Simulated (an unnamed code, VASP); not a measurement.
## Ga16N15 (V_N): VASP beside the unnamed code

One calculation is typed for both programs; each brings its own data sets. How far apart do they land? The cell is taken from a series of runs on this material, whose earlier steps may have relaxed, scaled, displaced or heated it; both programs get it as it stands.

Method: plane waves, with VASP 6.6.1 beside it; r2SCAN, in the unnamed code.

### Step 1. The structure

The cell holds 31 atoms: 16 Ga and 15 N. Cell: a = 6.367 Å, b = 6.367 Å, c = 10.368 Å, α = 90.0°, β = 90.0°, γ = 120.0°. It derives from GaN (GaN (P6_3mc)). Nearest the centre at fractional (0.333, 0.667, 0.438): Ga6 at 2.06 Å, Ga14 at 2.09 Å, Ga2 at 2.09 Å, Ga5 at 2.26 Å, N29 at 3.17 Å, N18 at 3.17 Å, N21 at 3.18 Å, N28 at 3.18 Å.

Coordinates:

```xyz
31
Lattice="6.3665 0.0000 0.0000 -3.1833 5.5136 0.0000 0.0000 0.0000 10.3677" Properties=species:S:1:pos:R:3 pbc="T T T"
Ga    1.6055    0.9262    2.5723
Ga    0.0064    1.7103    5.2528
Ga    1.6105    0.9277    7.7988
Ga    0.0028    1.8190   10.3354
Ga   -0.0011    3.6756    2.2779
Ga   -1.6774    4.6448    5.2445
Ga   -0.0002    3.6753    7.8023
Ga   -1.6044    4.6016   10.3348
Ga    4.7633    0.9248    2.5728
Ga    3.1891    1.8345    5.2186
Ga    4.7568    0.9285    7.7999
Ga    3.1859    1.8357    0.0017
Ga    3.1838    3.6592    2.5723
Ga    1.7057    4.6513    5.2524
Ga    3.1849    3.6541    7.7988
Ga    1.6091    4.6008   10.3355
N     1.6070    0.9221    4.5374
N     0.0009    1.8223    1.9646
N     1.5967    0.9182    9.7318
N     0.0005    1.8436    7.1433
N    -1.6064    4.6028    1.9634
N     0.0026    3.6738    9.7508
N    -1.5858    4.5909    7.1416
N     4.7706    0.9205    4.5379
N     3.1846    1.8365    1.9561
N     4.7759    0.9178    9.7322
N     3.1838    1.8370    7.1415
N     3.1896    3.6608    4.5373
N     1.6051    4.6004    1.9647
N     3.1862    3.6709    9.7318
N     1.5866    4.5901    7.1432
```

### Step 2. The unnamed code: single point, r2SCAN

The unnamed code runs on its PAW soft_1 files.

A single point takes one fixed geometry, so differences don't come from the geometry; what else differs is listed under the comparison.

File input.yaml:

```yaml
crystal:
  checkpoint: "../qp2_M1.relax.run"
  host: checkpoint
basis:
  ecutwfc: 500
  xc_grid: 2
hamiltonian:
  xc: r2scan
  pseudopotentials: { kind: paw, paw: { folder: soft_1 } }
kpoints:
  mp_grid: { grid: [2, 2, 2], shift: [0.5, 0.5, 0.5] }
scf:
  occupations: { method: fermi_dirac, width: 0.01 }
  max_iter: 60
output:
  forces: true
  eigenvalues: true
  charged_corrections: { defect_position: [0.333333, 0.666667, 0.437947] }
checkpoint:
  read: "../qp2_M1.relax.run"
  write: "../qp2_M1.point_neutral.run"
  compress: false
  write_wavefunctions: false
  write_every: 100000
magnetization:
  spin_polarized: true
  initial_magnetization: 1
  spin_locking: { lock_magnetization: hard }
```

Launch:

```bash
dft run input.yaml --threads 4 --pin off --max-ram 7536MiB --backend cpu --events-out ev --progress --plain --runs-dir out
```

Numbers of over 12 decimals in the logs are rounded to 6 here.

What it wrote:

```text
Warning: This run holds its total moment fixed (magnetization.spin_locking.lock_magnetization: hard) and mixes its density by anderson or broyden (scf.mixing.algorithm, typed or taken by auto). Slabs with a fixed moment have converged under broyden above another state at the same moment, at the default mixing steps and at smaller ones, and under scf.lower_state_search: standard, light or off a state that such a mixer [...]
checkpoint.read: the saved state was converged at a total charge of 2 e, and this run's is 0 e: a saved density that it takes is scaled to its electron count
crystal.checkpoint: the structure is that of <dir>, a `relax` run, at its step 6: its result, under r2scan at a charge of 2 e; 31 atoms read, 0 with a starting moment; this deck's charge is 0 e; crystal.structure_sha256 for this input is
Engine: dft, x86_64-unknown-linux-gnu
Pseudopotentials: kind: paw
Pseudopotential: Ga, paw, valence charge 13, recommended cutoff 500 eV (meta_gga), soft_1/Ga.paw
Pseudopotential: N, paw, valence charge 5, recommended cutoff 500 eV (meta_gga), soft_1/N.paw
Functional definition: r2SCAN
  parameter k0 = 0.174
  parameter k1 = 0.065
  parameter a1 = 4.9479
  exchange = r2scan_x(k0 = k0, k1 = k1, a1 = a1)
  correlation = r2scan_c
Crystal: 31 atoms, lattice volume = 363.931 Å³
Basis set: ecut = 500 eV, 9211 PW (Γ), exchange–correlation on 96×96×160 points (8 copies of the dense FFT grid, shifted against one another)
Bands: 173, of which v1, the nominal top of the filled ones, is band 142 counted from 1 (141 counted from 0)
Symmetry: 1 space group operations
Space group: P1 (ITA 1), of the structure as read, at distance tolerance 7.1e-5 Å
Magnetic group: BNS 1.1 (UNI 1), of the structure as read, at distance tolerance 7.1e-5 Å
k-points: 4 of 8 (time reversal used)
Non-local potential: Ga, projectors of the file, l = 0: 2, l = 1: 2, l = 2: 3, l = 3: 1
Non-local potential: N, projectors of the file, l = 0: 2, l = 1: 2, l = 2: 1
PAW form: soft (Blöchl's): semilocal exchange-correlation on the pseudo side does not see the compensation charge
PAW frozen core: Ga, regenerated for the run's functional (the file was generated under x = pbe(κ = 0.804, μ = 0.219515), c = pbe(β = 0.066725))
PAW frozen core: N, regenerated for the run's functional (the file was generated under x = pbe(κ = 0.804, μ = 0.219515), c = pbe(β = 0.066725))
PAW one-centre angular grid: Ga, 590 points (default); XC on 160 Gauss nodes
PAW one-centre angular grid: N, 302 points (default); XC on 160 Gauss nodes
Initial density: read from a saved state, or passed on in memory by an earlier SCF of this step, an earlier step, the calling program or the single point that the run made first
Starting moments: Σ|m| = 1 μB on 31 of 31 sites; this step starts from the density that it was given
Initial wavefunctions: those read from a saved state, or passed on in memory by an earlier step or the calling program
Functional: x = r2scan, c = r2scan; τ floored in thin density (d = 2e-4 eV/Å³)
iter 1 solved again at ethr=2.59e-3 eV; its pass at ethr=3.10e-3 eV (dr2=7.32e0 eV) is discarded
SCF iter   1: F=—  HF=-66433.960310 eV  |F-HF|=—  |Δ(HF+E_count)|=         —  Δρ=1.88e-2 (↑1.88e-2 ↓1.81e-2)  dr2=7.32e0  dr2_τ=3.63e-3  dr2_m=1.54e-2  M=1.000 μB ∫|m|=1.051 μB  β_m=1.20  ethr=2.59e-3  ⟨swp⟩=3.0  Hψ=5344  notcnv=0
preconditioner: auto → Resta (q_TF=auto, 2.616 Å⁻¹)  ε∞=4.8  [insulator: Δε(μ)=0.192 eV  Ē_g=16.693 eV  σ=0.010 eV  W_gap=1.00  n_scr=110 (ndim 8)  ℏωp=32.7 eV  f_vac=0.013  D(μ)=0.00/eV (n_scr^D=0)  ε∞_Penn≈4.8]
spin=Collinear: Resta preconditioning applied to the charge; magnetization (m = ρ↑ − ρ↓) channel mixes plain (no charge-response kernel on spin).
SCF iter   2: F=—  HF=-66432.696988 eV  |F-HF|=—  |Δ(HF+E_count)|=    1.26e0  Δρ=1.07e-2 (↑1.07e-2 ↓1.07e-2)  dr2=2.90e0  dr2_τ=1.49e-3  dr2_m=4.29e-3  M=1.000 μB ∫|m|=1.071 μB  β_m=1.20  ethr=2.59e-3  ⟨swp⟩=2.9  Hψ=1655  notcnv=0  κ⁻¹=1.0e0(r=1)
SCF iter   3: F=—  HF=-66432.081359 eV  |F-HF|=—  |Δ(HF+E_count)|=   6.16e-1  Δρ=3.32e-3 (↑3.32e-3 ↓3.01e-3)  dr2=3.17e-1  dr2_τ=6.47e-4  dr2_m=3.09e-3  M=1.000 μB ∫|m|=1.160 μB  β_m=1.20  ethr=1.03e-3  ⟨swp⟩=3.2  Hψ=2652  notcnv=0  defer=208  κ⁻¹=1.3e-2(r=2)
SCF iter   4: F=—  HF=-66432.032072 eV  |F-HF|=—  |Δ(HF+E_count)|=   4.93e-2  Δρ=2.34e-3 (↑2.11e-3 ↓2.34e-3)  dr2=8.44e-2  dr2_τ=3.52e-4  dr2_m=9.26e-4  M=1.000 μB ∫|m|=1.162 μB  β_m=1.20  ethr=1.12e-4  ⟨swp⟩=3.2  Hψ=2521  notcnv=0  defer=208  κ⁻¹=1.1e-2(r=3)
[...]
E_vpaw       = -7194.751837  (= ΣTr[D̂ρ^β])
  E_aug_tail   = 0.000421  (compensation charges beyond the density's cutoff)
  E_vtau       = 117.903390  (kinetic-family band-sum trace: ∫τ·v_τ [+ j·A + Jᵃ·Aᵃ] dr)
  E_ewald      = -24719.141106
  E_core_change = -10.892517  (= ΣΔE_core)
  E_smearing   = -0.000000  (= −TS)
  E_closure    = -0.000000  (closes the sum)
  Σ components = -66432.053382   (vs F -66432.053382, Δ=0.00e0)
--- Forces (eV/Å), atoms counted from 1 ---
  atom   1  Ga    -0.18029112    -0.05492084     0.66644960
  atom   2  Ga    -0.31067782     2.22764787    -1.23258226
  atom   3  N      0.01295211    -0.14712613    -0.00429647
  atom   4  N      0.01748389    -0.32794531    -0.94786844
  atom   5  Ga    -0.38732733    -0.16826430    -0.31311836
  atom   6  Ga    -0.00662929    -0.14812458     0.35562107
  atom   7  N      0.16138146     0.08198988     0.04622423
  atom   8  N      0.07360703    -0.51442481     1.05228585
  atom   9  Ga     0.02359422    -0.01178776     2.25709142
  atom  10  Ga     1.78177054    -1.02965677    -1.01366967
  atom  11  N     -0.22218997     0.12731912    -0.86962489
  atom  12  Ga     0.03449074    -0.01932715    -0.86452815
  atom  13  Ga    -0.10163532     0.05855838     0.34957937
  atom  14  N     -0.02356790     0.01281701     0.04152137
  atom  15  N     -0.33487329     0.19354513     0.84354961
  atom  16  Ga     0.17937868    -0.10272293     0.76099891
  atom  17  Ga     0.15088994    -0.08879632    -0.58493279
  atom  18  N      0.06894150    -0.03933827     0.01984272
  atom  19  N      0.00521816    -0.00268346    -0.31207396
  atom  20  Ga     0.38914842    -0.22439684    -0.34043350
  atom  21  Ga     0.02775776    -0.01502380     0.13448610
  atom  22  N     -0.19339535     0.11100077     0.04458614
  atom  23  N     -0.02187609     0.01274081     0.28732013
  atom  24  Ga    -0.04212869     0.18521279     0.66566032
  atom  25  Ga    -2.08810483    -0.83854734    -1.22865515
  atom  26  N      0.12546961     0.05920370    -0.00384363
  atom  27  N      0.29281800     0.14884654    -0.94855322
  atom  28  Ga    -0.04900693     0.42118003    -0.31266555
  atom  29  Ga     0.12386251     0.08002813     0.35498696
  atom  30  N      0.00992693    -0.18111304     0.04614382
  atom  31  N      0.48269183     0.19431919     1.05058831
  max |Σ_I F_I| component: 3.21e-4 eV/Å
--- Band table (eV; the first three rows and the last of 8) ---
  k-point 0 ↑: bands = [... 138 lower, 8.2985, 8.4286, 10.5277, 12.5734, 13.3753, 13.5459, 13.9712, 14.4231, ... 27 higher]
  k-point 1 ↑: bands = [... 138 lower, 8.2984, 8.4284, 10.5278, 12.5734, 13.3752, 13.5459, 13.9713, 14.4232, ... 27 higher]
  k-point 2 ↑: bands = [... 138 lower, 8.5710, 8.7438, 9.7130, 12.6184, 13.2397, 13.5093, 13.9657, 14.1054, ... 27 higher]
  k-point 3 ↓: bands = [... 138 lower, 8.6035, 8.7799, 9.9796, 12.7479, 13.3779, 13.6687, 14.1073, 14.2311, ... 27 higher]
```

The job ended after 43 s (4 threads of Intel Xeon at 2.60GHz (Ice Lake), shared host; peak memory 2.1 GiB).

### Step 3. VASP: single point, r2SCAN

The same cell, functional, mesh and smearing now go to VASP, with its own data sets.

Lines of VASP's logs that name or quote its potential files are left out.

File INCAR:

```
SYSTEM = Ga16N15
PREC = Accurate
ENCUT = 580
EDIFF = 1E-06
NELM = 200
ISMEAR = -1
SIGMA = 0.01
LREAL = Auto
ALGO = Normal
METAGGA = R2SCAN
LASPH = .TRUE.
NBANDS = 164
ISPIN = 2
MAGMOM = 0 0.03 0 0 0.01 0 0 0 0 0 0 0 0 0.03 0 0 0.03 0.02 0.02 0.02 0.02 0.02 0.01 0.02 0.01 0.02 0.01 0.03 0.02 0.02 0.02
LORBIT = 11
LWAVE = .FALSE.
LCHARG = .FALSE.
ISIF = 2
ISYM = 0
NUPDOWN = 1
GGA_COMPAT = .FALSE.
LMIXTAU = .TRUE.
KPAR = 4
```

File POSCAR:

```
Ga16N15
1.0
    6.3665450895      0.0000000000      0.0000000000
   -3.1832725448      5.5135897818      0.0000000000
    0.0000000000      0.0000000000     10.3676632292
Ga N
16 15
Direct
    0.3361603100      0.1679789748      0.2481105328
    0.1561006163      0.3101915388      0.5066534430
    0.3370797647      0.1682481955      0.7522241443
    0.1653975700      0.3299131446      0.9968852316
    0.3331527680      0.6666400427      0.2197128405
    0.1577338812      0.8424239347      0.5058493542
    0.3332621840      0.6665847895      0.7525588318
    0.1652938454      0.8345934102      0.9968348147
    0.8320412970      0.1677286042      0.2481567725
    0.6672830872      0.3327249853      0.5033520448
    0.8313644173      0.1684064675      0.7523285880
    0.6668820091      0.3329493035      0.0001611497
    0.8319180778      0.6636697120      0.2481043684
    0.6897179448      0.8436046398      0.5066184379
    0.8316369090      0.6627476044      0.7522233222
    0.6699700474      0.8344384060      0.9969017896
    0.3360304597      0.1672501828      0.4376498898
    0.1654031333      0.3305194853      0.1894887427
    0.3340536302      0.1665269019      0.9386688984
    0.1672670426      0.3343798237      0.6889995774
    0.1650864521      0.8348168377      0.1893767246
    0.3335712047      0.6663205640      0.9405011079
    0.1672401225      0.8326523726      0.6888346991
    0.8328054962      0.1669498501      0.4376942407
    0.6667450141      0.3330846468      0.1886725174
    0.8333829965      0.1664530951      0.9387078230
    0.6666682933      0.3331740045      0.6888223418
    0.8329745180      0.6639657989      0.4376354400
    0.6692940823      0.8343686708      0.1895065854
    0.8333560631      0.6657950666      0.9386723879
    0.6654574813      0.8325099218      0.6889836955
```

File KPOINTS:

```
Points of the shifted mesh
8
Reciprocal
 0.2500000000  0.2500000000  0.2500000000 1
 0.2500000000  0.2500000000  0.7500000000 1
 0.2500000000  0.7500000000  0.2500000000 1
 0.2500000000  0.7500000000  0.7500000000 1
 0.7500000000  0.2500000000  0.2500000000 1
 0.7500000000  0.2500000000  0.7500000000 1
 0.7500000000  0.7500000000  0.2500000000 1
 0.7500000000  0.7500000000  0.7500000000 1
```

PAW data sets: Ga_d and N (PBE family, release 64).

Launch:

```bash
mpirun -np 4 vasp_std
```

What it wrote:

```text
[banner, memory and clock lines left out]
running    4 mpi-ranks, on    1 nodes
[...]
|                                                                             |
|               ----> ADVICE to this user running VASP <----                  |
|                                                                             |
|     You enforced a specific xc type in the INCAR file but a different       |
|     [... a line on the potential file left out ...]
|     I HOPE YOU KNOW WHAT YOU ARE DOING!                                     |
|                                                                             |

 LDA part: xc-table for (None), standard interpolation
 POSCAR, INCAR and KPOINTS ok, starting setup
[...]
entering main loop
       N       E                     dE             d eps       ncg     rms          rms(c)
DAV:   1     0.513937505125E+04    0.51394E+04   -0.11659E+05  5536   0.354E+03
DAV:   2     0.103777940869E+04   -0.41016E+04   -0.38990E+04  5248   0.104E+03
DAV:   3    -0.209742875288E+03   -0.12475E+04   -0.11811E+04  6272   0.348E+02
DAV:   4    -0.390366634463E+03   -0.18062E+03   -0.17511E+03  5864   0.132E+02
[...]
DAV:  23    -0.335996881639E+03    0.51837E-05   -0.86792E-07  3320   0.444E-02    0.771E-03
DAV:  24    -0.335996871670E+03    0.99682E-05   -0.86462E-06  6400   0.979E-02    0.342E-03
DAV:  25    -0.335996872320E+03   -0.64974E-06   -0.99103E-06  6032   0.150E-02
   1 F= -.33599687E+03 E0= -.33599687E+03  d E =-.156714E-11  mag=     1.0000
```

From OUTCAR (step 3):

```text
  Total        8.2413956     10.5008050     12.1881854      1.9629217     -0.0233799      0.0477175
  in kB       36.2820813     46.2289492     53.6575059      8.6416049     -0.1029281      0.2100724
  external PRESSURE =      45.3895121 kB  Pullay stress =       0.0000000 kB

 POSITION                                       TOTAL-FORCE (eV/Angst)
 -----------------------------------------------------------------------------------
      1.60546      0.92617      2.57233        -0.173103     -0.048700      0.668462
      0.00640      1.71027      5.25281        -0.308587      2.284902     -1.271073
      1.61045      0.92765      7.79881        -0.383753     -0.163540     -0.307350
      0.00281      1.81901     10.33537        -0.003699     -0.145253      0.359116
     -0.00106      3.67558      2.27791         0.021128     -0.011538      2.333289
     -1.67745      4.64478      5.24448         1.845742     -1.066093     -1.049406
     -0.00019      3.67528      7.80228         0.032681     -0.018700     -0.867710
     -1.60439      4.60161     10.33485        -0.102368      0.058479      0.350783
      4.76330      0.92479      2.57281         0.170763     -0.097697      0.764763
      3.18913      1.83451      5.21858         0.159657     -0.093773     -0.586500
      4.75684      0.92852      7.79989         0.382163     -0.219528     -0.335783
      3.18587      1.83575      0.00167         0.029504     -0.016581      0.137108
      3.18380      3.65920      2.57226        -0.043928      0.175923      0.667329
      1.70570      4.65129      5.25245        -2.136189     -0.869619     -1.266250
[...]
-----------------------------------------------------------------------------------
    total drift:                                0.027444     -0.017590     -0.043705

  FREE ENERGIE OF THE ION-ELECTRON SYSTEM (eV)
  ---------------------------------------------------
  free  energy   TOTEN  =      -335.9968723201 eV

  energy  without entropy=     -335.9968723201  energy(sigma->0) =     -335.99687232

 magnetization (x)
# of ion       s       p       d       tot
------------------------------------------
    1        0.004   0.001  -0.000   0.005
    2        0.050   0.058   0.001   0.110
    3        0.005   0.002   0.000   0.007
    4        0.007   0.002  -0.000   0.009
    5        0.019   0.019   0.003   0.041
    6        0.002  -0.008   0.004  -0.002
    7        0.006   0.000  -0.000   0.006
    8        0.006   0.000  -0.000   0.006
    9        0.003   0.001  -0.000   0.004
   10        0.005   0.001   0.000   0.006
   11        0.006   0.002   0.000   0.008
   12        0.005   0.002  -0.000   0.007
   13        0.004   0.001  -0.000   0.005
[...]
--------------------------------------------------
tot          0.330   0.285   0.009   0.624

[... 3 further parts left out ...]
[key lines of the parts left out:]
E-fermi :   6.6994
```

The run ends at a pressure of 4.54 GPa, with forces up to 2.6 eV/Å.

### Step 4. Differences

Known differences besides the potentials themselves: VASP starts from the moments at which the unnamed code ended; VASP keeps PBE cores, the unnamed code makes them for the functional; the cutoff is 500 eV in the unnamed code and 580 eV in VASP (PREC = Accurate, projectors in real space); site moments are counted in spheres of each program's own size. Total energies have different zeros and are not compared.

Compared:

```csv
quantity,unnamed code,VASP,difference
"total moment, fixed by the input (μB)",1.00,1.00,0.00
moment on Ga2 (μB),0.03,0.11,-0.08
moment on Ga14 (μB),0.03,0.11,-0.08
```

Forces on 7 of the 31 atoms, those with the largest forces and the largest differences (eV/Å; atoms numbered as in POSCAR):

```csv
atom,"unnamed code x, y, z","VASP x, y, z"
Ga2,"-0.311, 2.228, -1.233","-0.309, 2.285, -1.271"
Ga5,"0.024, -0.012, 2.257","0.021, -0.012, 2.333"
Ga6,"1.782, -1.030, -1.014","1.846, -1.066, -1.049"
Ga14,"-2.088, -0.839, -1.229","-2.136, -0.870, -1.266"
N20,"0.074, -0.514, 1.052","0.073, -0.515, 1.068"
N29,"0.293, 0.149, -0.949","0.314, 0.162, -0.958"
N31,"0.483, 0.194, 1.051","0.483, 0.195, 1.067"
```

The forces differ by 17 meV/Å r.m.s., which is 2.8 % of the r.m.s. force of 0.622 eV/Å (both taken over all components).

### Step 5. Outcome

* r.m.s. force difference (single point, r2SCAN): 2.8 % of the r.m.s. force

The r.m.s. force difference is 2.8 % of the r.m.s. force (single point, r2SCAN), within the 3 % picked in this series as the mark of a large difference. How closely two codes agree says nothing of how well the functional describes the real material.

[Lines on the potential files, build, host, timing and source positions are cut from VASP's logs without a mark.]

[Logs are printed without paths, hosts, clocks, repeated set-up lines and the standing remarks that a program may print on its own settings, such as how far it seeks lower states.]

[Hosts, paths, dates, database ids (printed as entryN), source tags and the programs' standing remarks are cut or masked in the printed files.]

[VASP runs that did not converge can be left out without a line of their own.]
